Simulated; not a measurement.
Runs of the program on TaN. Symmetry: P-6m2, No. 187, hexagonal system. Conventional cell: a = 2.938 Å, b = 2.938 Å, c = 2.883 Å, α = 90.00°, β = 90.00°, γ = 120.00°. Ta (site symmetry -6m2) is surrounded by 6 N at 2.23 Å. N (site symmetry -6m2) has 6 Ta at 2.23 Å as nearest neighbours.

| task | level | cutoff (eV) | pressure (GPa) | V0 of scaled cells (Å³/atom) | B0 (GPa) |
| --- | --- | --- | --- | --- | --- |
| equation of state | r2SCAN | - | - | 10.77 | 357 |
| equation of state | PBEsol | - | - | (a) | 360 |
| band structure | PBEsol | 350 | (b) | - | - |
| band structure | LDA | 350 | -11.5 | - | - |
| equation of state | LDA | - | - | 10.43 | 379 |
| band structure | PBE | 350 | 4.8 | - | - |

Alike in all rows: potentials or basis all-electron LAPW, scalar-relativistic; no spin polarisation; cell as given; k mesh 10 × 10 × 9; smearing fermi-dirac 0.05 eV; basis error allowed 0.001 eV/atom.

Q: Estimate the missing entries.

A: (a) 10.63; (b) -4.8.

Caveats: the cell was scaled at fixed shape and fractional positions, which overstates the stiffness of a crystal with free parameters, most of all of layers and chains (some runs).

Run times: 6 timed runs behind this (inputs of 2 atoms) took 25 s to 4 min of wall time each (median 91 s), on one thread of AMD EPYC 7R13 (Zen 3). Of these: PBE band structure, 25 s; r2SCAN equation of state, 4 min. Each time covers all that its run computed. The hosts were shared with other jobs. The program was a development build.
